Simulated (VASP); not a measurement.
# CsCl (Pm-3m) in VASP: single point with PBE

Aim: the single point of CsCl with PBE.

Program: VASP 6.6.1. These are calculated values, not measurements. Logs are shortened: lines on timing, memory, paths and dates and some standing lists are left out, and cuts for length are marked.

### Step 1. The crystal as given

It takes space group Pm-3m (No. 221, cubic). The conventional cell has a = 4.123 Å, b = 4.123 Å, c = 4.123 Å, α = 90.00°, β = 90.00°, γ = 90.00°. Cs (site symmetry m-3m) is surrounded by 8 Cl at 3.57 Å. Around Cl (site symmetry m-3m) lie 8 Cs at 3.57 Å.

### Step 2. Single point, PBE

INCAR

```
SYSTEM = CsCl
  PREC = Accurate
  ENCUT = 520
  EDIFF = 1E-7
  ISMEAR = 0
  SIGMA = 0.02
  LREAL = .False.
  LASPH = .True.
  NELM = 80
  ALGO = Normal
  ISIF = 2
  LWAVE = .False.
  LCHARG = .False.
  GGA = PE
  NBANDS = 15
```

KPOINTS

```
regular mesh
0
Gamma
  6 6 6
  0 0 0
```

POSCAR

```
CsCl
1.0
    4.1230000000      0.0000000000      0.0000000000
    0.0000000000      4.1230000000      0.0000000000
    0.0000000000      0.0000000000      4.1230000000
Cs Cl
1 1
Direct
    0.0000000000      0.0000000000      0.0000000000
    0.5000000000      0.5000000000      0.5000000000
```

Potentials or basis: VASP PAW PBE potentials, release 64 (Cs_sv, Cl).

The run is started by

```bash
> cat potpaw_PBE.64/Cs_sv/POTCAR potpaw_PBE.64/Cl/POTCAR > POTCAR
> mpirun -np 1 vasp_std > vasp.out
```

OUTCAR:

```text
SYSTEM = CsCl
   PREC = Accurate
   ENCUT = 520
   EDIFF = 1E-7
   ISMEAR = 0
   LREAL = .False.
   LASPH = .True.
   NELM = 80
   ISIF = 2
   GGA = PE

 ion  position               nearest neighbor table
   1  0.000  0.000  0.000-
   2  0.500  0.500  0.500-

  LATTYP: Found a simple cubic cell.
 ALAT       =     4.1230000000

  Lattice vectors:

 A1 = (   4.1230000000,   0.0000000000,   0.0000000000)
 A2 = (   0.0000000000,   4.1230000000,   0.0000000000)
 A3 = (   0.0000000000,   0.0000000000,   4.1230000000)

Analysis of symmetry for initial positions (statically):
=====================================================================
 Subroutine PRICEL returns:
 Original cell was already a primitive cell.

 Routine SETGRP: Setting up the symmetry group for a
 simple cubic supercell.

 Subroutine GETGRP returns: Found 48 space group operations
 (whereof 48 operations were pure point group operations)
 out of a pool of 48 trial point group operations.

The static configuration has the point symmetry O_h .

Analysis of symmetry for dynamics (positions and initial velocities):
=====================================================================
 Subroutine PRICEL returns:
 Original cell was already a primitive cell.

 Routine SETGRP: Setting up the symmetry group for a
 simple cubic supercell.

 Subroutine GETGRP returns: Found 48 space group operations
 (whereof 48 operations were pure point group operations)
 out of a pool of 48 trial point group operations.

The dynamic configuration has the point symmetry O_h .

 Subroutine INISYM returns: Found 48 space group operations
 (whereof 48 operations are pure point group operations),
 and found     1 'primitive' translations

----------------------------------------------------------------------------------------

                                     Primitive cell

  volume of cell :      70.0874

  direct lattice vectors                    reciprocal lattice vectors
     4.123000000  0.000000000  0.000000000     0.242541838  0.000000000  0.000000000
     0.000000000  4.123000000  0.000000000     0.000000000  0.242541838  0.000000000
     0.000000000  0.000000000  4.123000000     0.000000000  0.000000000  0.242541838

  length of vectors
     4.123000000  4.123000000  4.123000000     0.242541838  0.242541838  0.242541838

  position of ions in fractional coordinates (direct lattice)
     0.000000000  0.000000000  0.000000000
     0.500000000  0.500000000  0.500000000

  ion indices of the primitive-cell ions
   primitive index   ion index
                 1           1
                 2           2

----------------------------------------------------------------------------------------

 KPOINTS: regular mesh

Automatic generation of k-mesh.
 Grid dimensions read from file:
 generate k-points for:    6    6    6

 Generating k-lattice:

  Cartesian coordinates                     Fractional coordinates (reciprocal lattice)
     0.040423640  0.000000000  0.000000000     0.166666667  0.000000000  0.000000000
     0.000000000  0.040423640  0.000000000     0.000000000  0.166666667  0.000000000
     0.000000000  0.000000000  0.040423640     0.000000000  0.000000000  0.166666667

  Length of vectors
     0.040423640  0.040423640  0.040423640

  Shift w.r.t. Gamma in fractional coordinates (k-lattice)
     0.000000000  0.000000000  0.000000000

 Subroutine IBZKPT returns following result:
 ===========================================

 Found     20 irreducible k-points:

 Following reciprocal coordinates:
            Coordinates               Weight
  0.000000  0.000000  0.000000      1.000000
  0.166667  0.000000  0.000000      6.000000
  0.333333  0.000000  0.000000      6.000000
  0.500000  0.000000  0.000000      3.000000
  0.166667  0.166667  0.000000     12.000000
  0.333333  0.166667  0.000000     24.000000
[... 12 lines left out ...]
  0.500000  0.500000  0.333333      6.000000
  0.500000  0.500000  0.500000      1.000000
   k-points           NKPTS =     20   k-points in BZ     NKDIM =     20   number of bands    NBANDS=     15
   number of dos      NEDOS =    301   number of ions     NIONS =      2
   total plane-waves  NPLWV =  32768
   dimension x,y,z NGX =    32 NGY =   32 NGZ =   32
   dimension x,y,z NGXF=    64 NGYF=   64 NGZF=   64
   ions per type =               1   1
   NGX,Y,Z   is equivalent  to a cutoff of  12.90, 12.90, 12.90 a.u.
   NGXF,Y,Z  is equivalent  to a cutoff of  25.81, 25.81, 25.81 a.u.
 SYSTEM =  CsCl
   PREC   = accura    normal or accurate (medium, high low for compatibility)
   ISTART =      0    job   : 0-new  1-cont  2-samecut
   ICHARG =      2    charge: 1-file 2-atom 10-const
   ISPIN  =      1    spin polarized calculation?
   LNONCOLLINEAR =      F non collinear calculations
   LSORBIT =      F    spin-orbit coupling
   LASPH  =      T    aspherical Exc in radial PAW
   ENCUT  =  520.0 eV  38.22 Ry    6.18 a.u.   7.67  7.67  7.67*2*pi/ulx,y,z
   NELM   =     80;   NELMIN=  2; NELMDL= -5     # of ELM steps
   EDIFF  = 0.1E-06   stopping-criterion for ELM
   LREAL  =      F    real-space projection
   EDIFFG = 0.1E-05   stopping-criterion for IOM
   NSW    =      0    number of steps for IOM
   IBRION =     -1    ionic relax: 0-MD 1-quasi-New 2-CG
   NFREE  =      0    steps in history (QN), initial steepest desc. (CG)
   ISIF   =      2    stress and relaxation
   ISYM   =      2    0-nonsym 1-usesym 2-fastsym
   POTIM  = 0.5000    time-step for ionic-motion
   TEBEG  =    0.0;   TEEND  =   0.0 temperature during run
   PSTRESS=    0.0 pullay stress
   NELECT =      16.0000    total number of electrons
   NUPDOWN=      -1.0000    fix difference up-down
   EMIN   =  10.00;   EMAX   =-10.00  energy-range for DOS
   EFERMI =   0.00;   METHOD = LEGACY
   ISMEAR =     0;   SIGMA  =   0.02  broadening in eV -4-tet -1-fermi 0-gaus
   EFERMI_NEDOS =   21; number of points for ismear=-14 and -15
   IALGO  =     38    algorithm
   IMIX   =      4    mixing-type and parameters
     AMIX     =   0.40;   BMIX     =  1.00
     AMIX_MAG =   1.60;   BMIX_MAG =  1.00
  volume/ion in A,a.u.               =      35.04       236.49
  Fermi-wavevector in a.u.,A,eV,Ry     =   1.000541  1.890748 13.620547  1.001082
  Thomas-Fermi vector in A             =   2.132904
   LORBIT       =      0    0 simple, 1 ext, 2 COOP (PROOUT), +10 PAW based schemes
   GGA     = PE    functional components
   LHFCALC =     F    Hartree Fock is set to
   AEXX    =    0.0000 exact exchange contribution
   IVDW    =     0    specifies the selected vdW correction
   LEPSILON=     F    determine dielectric tensor
   LRPA    =     F    only Hartree local field effects (RPA)
 non-spin polarized calculation
 Gauss-broadening in eV      SIGMA  =   0.02
  energy-cutoff  :      520.00
  volume of cell :       70.09
 maximum number of plane-waves:      1924
 NGX is ok and might be reduce to    32
   NGX = 15   NGY = 15   NGZ = 15

 number of electron      16.0000004 magnetization

 Free energy of the ion-electron system (eV)
  ---------------------------------------------------
  ext. energy  EPLUGINS =         0.00000000
  ---------------------------------------------------
  free energy    TOTEN  =        -6.52703080 eV

  energy without entropy =       -6.52703080  energy(sigma->0) =       -6.52703080

 E-fermi :  -0.2023     XC(G=0):  -8.2571

 val. band max:       -0.3167929800   @ k =   0.0000   0.0000   0.0000
 cond. band min:       4.9441184062   @ k =   0.0000   0.0000   0.0000
 fundamental gap:      5.2609113862
 Fermi energy:        -0.2022591536

 k-point     1 :       0.0000    0.0000    0.0000
  band No.  band energies     occupation
      1     -19.6982      2.00000
      2     -12.4946      2.00000
      3      -6.1851      2.00000
      4      -6.1851      2.00000
      5      -6.1851      2.00000
      6      -0.3168      2.00000
      7      -0.3168      2.00000
      8      -0.3168      2.00000
      9       4.9441      0.00000
     10       5.0781      0.00000
     11       5.0781      0.00000
     12       9.7115      0.00000
     13       9.7115      0.00000
     14       9.7115      0.00000
     15      12.8905      0.00000

 k-point     2 :       0.1667    0.0000    0.0000
  band No.  band energies     occupation
      1     -19.6780      2.00000
      2     -12.5045      2.00000
      3      -6.3327      2.00000
      4      -6.1508      2.00000
      5      -6.1508      2.00000
      6      -0.6636      2.00000
      7      -0.3737      2.00000
      8      -0.3737      2.00000
      9       5.2627      0.00000
     10       5.5422      0.00000
     11       5.7569      0.00000
     12       9.4981      0.00000
     13       9.4981      0.00000
     14       9.8684      0.00000
     15      11.4517      0.00000

 k-point     3 :       0.3333    0.0000    0.0000
  band No.  band energies     occupation
      1     -19.6370      2.00000
      2     -12.5273      2.00000
      3      -6.5958      2.00000
      4      -6.0800      2.00000
      5      -6.0800      2.00000
      6      -1.2364      2.00000
      7      -0.4922      2.00000
      8      -0.4922      2.00000
      9       5.7426      0.00000
     10       6.6651      0.00000
     11       7.4581      0.00000
     12       9.2443      0.00000
     13       9.2443      0.00000
     14       9.7403      0.00000
     15      10.2589      0.00000
[... 271 lines left out ...]
 k-point    19 :       0.5000    0.5000    0.3333
  band No.  band energies     occupation
      1     -19.4972      2.00000
      2     -12.3484      2.00000
      3      -6.7805      2.00000
      4      -6.7805      2.00000
      5      -6.5416      2.00000
      6      -1.2463      2.00000
      7      -1.2463      2.00000
      8      -1.1899      2.00000
      9       7.5211      0.00000
     10       7.9820      0.00000
     11       7.9820      0.00000
     12       8.4246      0.00000
     13      10.6184      0.00000
     14      10.6184      0.00000
     15      12.0724      0.00000

 k-point    20 :       0.5000    0.5000    0.5000
  band No.  band energies     occupation
      1     -19.4806      2.00000
      2     -12.3279      2.00000
      3      -6.7170      2.00000
      4      -6.7170      2.00000
      5      -6.7170      2.00000
      6      -1.4129      2.00000
      7      -1.4129      2.00000
      8      -1.4129      2.00000
      9       8.1783      0.00000
     10       8.1783      0.00000
     11       8.1783      0.00000
     12      10.2120      0.00000
     13      10.2120      0.00000
     14      10.2120      0.00000
     15      12.1299      0.00000

------------------------ aborting loop because EDIFF is reached ----------------------------------------

  FORCE on cell =-STRESS in cart. coord.  units (eV):
  Direction    XX          YY          ZZ          XY          YZ          ZX
  --------------------------------------------------------------------------------------
  -------------------------------------------------------------------------------------
  Total        0.4513275      0.4513275      0.4513275      0.0000000      0.0000000      0.0000000
  in kB       10.3172125     10.3172125     10.3172125      0.0000000      0.0000000      0.0000000
  external PRESSURE =      10.3172125 kB  Pullay stress =       0.0000000 kB

 VOLUME and BASIS-vectors are now :
 -----------------------------------------------------------------------------
  energy-cutoff  :      520.00
  volume of cell :       70.09
      direct lattice vectors                 reciprocal lattice vectors
     4.123000000  0.000000000  0.000000000     0.242541838  0.000000000  0.000000000
     0.000000000  4.123000000  0.000000000     0.000000000  0.242541838  0.000000000
     0.000000000  0.000000000  4.123000000     0.000000000  0.000000000  0.242541838

 POSITION                                       TOTAL-FORCE (eV/Angst)
 -----------------------------------------------------------------------------------
      0.00000      0.00000      0.00000         0.000000      0.000000      0.000000
      2.06150      2.06150      2.06150         0.000000      0.000000      0.000000
 -----------------------------------------------------------------------------------
    total drift:                                0.000000      0.000000     -0.000000

  FREE ENERGIE OF THE ION-ELECTRON SYSTEM (eV)
  ---------------------------------------------------
  free  energy   TOTEN  =        -6.5270307989 eV

  energy  without entropy=       -6.5270307989  energy(sigma->0) =       -6.52703080
```

It took 8.4 s on 1 thread of Intel Xeon 6975P-C (Granite Rapids), shared host; peak memory 0.18 GiB.

Results:

* Free energy: -6.5270 eV
* Pressure: 1.0 GPa
* Band gap on the k mesh: 5.26 eV, direct

Levels at points of the mesh, in eV from the valence-band top:
```tsv
k point	band 6	band 7	band 8	band 9	band 10	band 11
(0.00, 0.00, 0.00)	0.00	0.00	0.00	5.26	5.39	5.39
(0.50, 0.00, 0.00)	-1.17	-0.24	-0.24	6.41	7.61	8.89
(0.50, 0.50, 0.00)	-0.43	-0.43	-0.06	5.95	6.03	7.98
(0.50, 0.50, 0.50)	-1.10	-1.10	-1.10	8.50	8.50	8.50
```

Caveat: spin-orbit coupling is left out, which moves the levels of the heavy elements. A k mesh can miss the band edges.
